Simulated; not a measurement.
This is a relaxation of cell and atoms with a PAW code on Bi2WO6 (Aea2) from a database of computed structures; the level of theory is PBE. The input holds the cell as the database lists it.

Input (YAML):
```yaml
crystal:
  lattice:
    - [5.48711112, 0.0, 0.0]
    - [0.0, 8.27625207, 2.74669485]
    - [0.0, -8.27625207, 2.74669485]
  atoms:
    - { symbol: Bi, position: [0.02362751, 0.71236433, 0.36571111] }
    - { symbol: Bi, position: [0.97637249, 0.36571111, 0.71236433] }
    - { symbol: Bi, position: [0.47637249, 0.21236433, 0.86571111] }
    - { symbol: Bi, position: [0.52362751, 0.86571111, 0.21236433] }
    - { symbol: W, position: [0.5, 0.50632939, 0.50632939] }
    - { symbol: W, position: [0.0, 0.00632939, 0.00632939] }
    - { symbol: O, position: [0.41903716, 0.54321996, 0.32793925] }
    - { symbol: O, position: [0.58096284, 0.32793925, 0.54321996] }
    - { symbol: O, position: [0.08096284, 0.04321996, 0.82793925] }
    - { symbol: O, position: [0.91903716, 0.82793925, 0.04321996] }
    - { symbol: O, position: [0.24442723, 0.19598959, 0.23919303] }
    - { symbol: O, position: [0.75557277, 0.23919303, 0.19598959] }
    - { symbol: O, position: [0.7622444, 0.00908548, 0.51016787] }
    - { symbol: O, position: [0.2377556, 0.51016787, 0.00908548] }
    - { symbol: O, position: [0.7377556, 0.50908548, 0.01016787] }
    - { symbol: O, position: [0.2622444, 0.01016787, 0.50908548] }
    - { symbol: O, position: [0.74442723, 0.73919303, 0.69598959] }
    - { symbol: O, position: [0.25557277, 0.69598959, 0.73919303] }
kpoints:
  mp_grid: { grid: [4, 4, 4] }
hamiltonian:
  xc: pbe
scf:
  occupations: { method: fermi_dirac, width: 0.02 }
relax:
  f_tol: 0.005
  cell: {}
```

Wall time 52 s on 1 × NVIDIA H100 80GB HBM3 with 2 threads of AMD EPYC 7R13 Processor (Zen 3), on a shared host, load about 3.4 per core; peak host memory 1.4 GiB.

The output, standing remarks left out:
```
Functional definition: PBE
Crystal: 18 atoms, lattice volume = 249.470 Å³
Basis set: ecut = 420 eV, 4893 PW (Γ)
Bands: 98, of which v1, the nominal top of the filled ones, is band 80 counted from 1 (79 counted from 0)
Symmetry: 4 space group operations
Space group: Aea2 (ITA 41)
k-points: 21 of 64 (time reversal used)
preconditioner: auto → Resta (q_TF=auto, 2.534 Å⁻¹)  ε∞=4.2  [insulator: Δε(μ)=1.979 eV  σ=0.020 eV  ℏωp=28.2 eV]
relax step 1: F+E_penalty+E_count = -77165.98167478 eV  max|allowed force component| = 2.159e-1 eV/Å  Δτ_max = 0.0000 Å  P = +4.404 GPa  Ω = 249.470 Å³
relax step 2: F+E_penalty+E_count = -77165.93959210 eV  max|allowed force component| = 5.412e-1 eV/Å  Δτ_max = 0.0693 Å  P = -2.320 GPa  Ω = 266.426 Å³
relax step 3: F+E_penalty+E_count = -77166.06619449 eV  max|allowed force component| = 3.454e-1 eV/Å  Δτ_max = 0.0402 Å  P = -0.171 GPa  Ω = 259.269 Å³
relax step 4: F+E_penalty+E_count = -77166.05558779 eV  max|allowed force component| = 6.109e-1 eV/Å  Δτ_max = 0.0596 Å  P = +0.506 GPa  Ω = 259.655 Å³  (rejected)
relax step 5: F+E_penalty+E_count = -77166.08123459 eV  max|allowed force component| = 6.353e-2 eV/Å  Δτ_max = 0.0291 Å  P = +0.284 GPa  Ω = 260.153 Å³
relax step 6: F+E_penalty+E_count = -77166.08019051 eV  max|allowed force component| = 6.856e-2 eV/Å  Δτ_max = 0.0368 Å  P = +0.208 GPa  Ω = 260.781 Å³
relax step 7: F+E_penalty+E_count = -77166.07660392 eV  max|allowed force component| = 1.677e-1 eV/Å  Δτ_max = 0.0151 Å  P = -0.467 GPa  Ω = 261.717 Å³  (rejected)
[…]
relax step 13: F+E_penalty+E_count = -77166.13459182 eV  max|allowed force component| = 2.607e-2 eV/Å  Δτ_max = 0.0065 Å  P = -0.176 GPa  Ω = 263.165 Å³
relax step 14: F+E_penalty+E_count = -77166.13296496 eV  max|allowed force component| = 5.278e-2 eV/Å  Δτ_max = 0.0151 Å  P = -0.171 GPa  Ω = 263.591 Å³  (rejected)
relax step 15: F+E_penalty+E_count = -77166.13481533 eV  max|allowed force component| = 2.889e-2 eV/Å  Δτ_max = 0.0072 Å  P = +0.031 GPa  Ω = 263.244 Å³
relax step 16: F+E_penalty+E_count = -77166.13492144 eV  max|allowed force component| = 9.583e-3 eV/Å  Δτ_max = 0.0027 Å  P = -0.016 GPa  Ω = 263.234 Å³
relax step 17: F+E_penalty+E_count = -77166.13500258 eV  max|allowed force component| = 4.811e-3 eV/Å  Δτ_max = 0.0015 Å  P = +0.011 GPa  Ω = 263.223 Å³
relax step 18: F+E_penalty+E_count = -77166.14101238 eV  max|allowed force component| = 4.891e-3 eV/Å  Δτ_max = 0.0000 Å  P = +0.027 GPa  Ω = 263.223 Å³  (SCF on a basis re-selected at this cell)
Free energy (F): -77166.141012 eV
Fermi energy:    9.932306 eV
--- Per-component energies (eV) ---
  E_band       = -899.406948
  E_kinetic    = 4189.384980
  E_local      = -12251.068213
  E_nonlocal   = 2830.957998
  E_hartree    = 4166.038651
  E_xc         = -2021.997115
  E_vxc        = -2179.410901
  E_paw        = -61671.540280
  E_vpaw       = -1821.375261
  E_ewald      = -12407.944284
--- Forces (eV/Å), atoms counted from 1 ---
  atom   1  Bi    -0.00009      0.00096    -0.00049
  atom   2  Bi      0.00009    -0.00096    -0.00049
  atom   3  Bi      0.00009      0.00096    -0.00049
  atom   4  Bi    -0.00009    -0.00096    -0.00049
  atom   5  W       0.00000      0.00000    -0.00130
  atom   6  W       0.00000      0.00000    -0.00130
  atom   7  O     -0.00104      0.00489    -0.00209
  atom   8  O       0.00104    -0.00489    -0.00209
  atom   9  O       0.00104      0.00489    -0.00209
  atom  10  O     -0.00104    -0.00489    -0.00209
  atom  11  O       0.00301    -0.00168      0.00232
  atom  12  O     -0.00301      0.00168      0.00232
  atom  13  O       0.00075      0.00075      0.00090
  atom  14  O     -0.00075    -0.00075      0.00090
  atom  15  O     -0.00075      0.00075      0.00090
  atom  16  O       0.00075    -0.00075      0.00090
  atom  17  O       0.00301      0.00168      0.00232
  atom  18  O     -0.00301    -0.00168      0.00232
--- Stress (GPa, compression-positive) ---
        0.017653       0.000000       0.000000
        0.000000       0.037123       0.000000
        0.000000       0.000000       0.025299
  P = ⅓ Tr σ = 0.0267 GPa (0.267 kbar)
--- Relaxed structure (16 steps of the walk, 12 accepted, 2 SCFs on fresh bases) ---
  F+E_penalty+E_count = -77166.14101238 eV   max|allowed force component| = 4.891e-3 eV/Å
  cell:  # Å, volume = 263.2227 Å³
    - [5.567396, 0.000000, 0.000000]
    - [0.000000, 8.420662, 2.807340]
    - [0.000000, -8.420662, 2.807340]
  atoms:
    - { symbol: Bi, position: [0.027139, 0.726341, 0.378080] }
    - { symbol: Bi, position: [0.972861, 0.378080, 0.726341] }
    - { symbol: Bi, position: [0.472861, 0.226341, 0.878080] }
    - { symbol: Bi, position: [0.527139, 0.878080, 0.226341] }
    - { symbol: W, position: [0.500000, 0.505029, 0.505029] }
    - { symbol: W, position: [0.000000, 0.005029, 0.005029] }
    - { symbol: O, position: [0.411603, 0.530038, 0.321350] }
    - { symbol: O, position: [0.588397, 0.321350, 0.530038] }
    - { symbol: O, position: [0.088397, 0.030038, 0.821350] }
    - { symbol: O, position: [0.911603, 0.821350, 0.030038] }
    - { symbol: O, position: [0.239200, 0.185334, 0.232628] }
    - { symbol: O, position: [0.760800, 0.232628, 0.185334] }
    - { symbol: O, position: [0.765028, 0.015429, 0.515771] }
    - { symbol: O, position: [0.234972, 0.515771, 0.015429] }
    - { symbol: O, position: [0.734972, 0.515429, 0.015771] }
    - { symbol: O, position: [0.265028, 0.015771, 0.515429] }
    - { symbol: O, position: [0.739200, 0.732628, 0.685334] }
    - { symbol: O, position: [0.260800, 0.685334, 0.732628] }
```

The walk took 16 steps and changed the volume by +5.5 %. The last SCF, on a fresh basis, lies 8.9 meV an atom below the first. Final cell: the symmetry is Aea2 (No. 41, orthorhombic); a = 5.567 Å, b = 16.841 Å, c = 5.615 Å in the conventional setting, 14.62 Å³ an atom. Bi is surrounded by 6 O at 2.20–2.62 Å; W is surrounded by 6 O at 1.80–2.24 Å; O is surrounded by 1 W at 1.88 Å and 2 Bi at 2.43–2.54 Å; O is surrounded by 2 W at 1.80–2.24 Å; O is surrounded by 4 Bi at 2.20–2.62 Å.

Calculated for a static, non-magnetic cell.
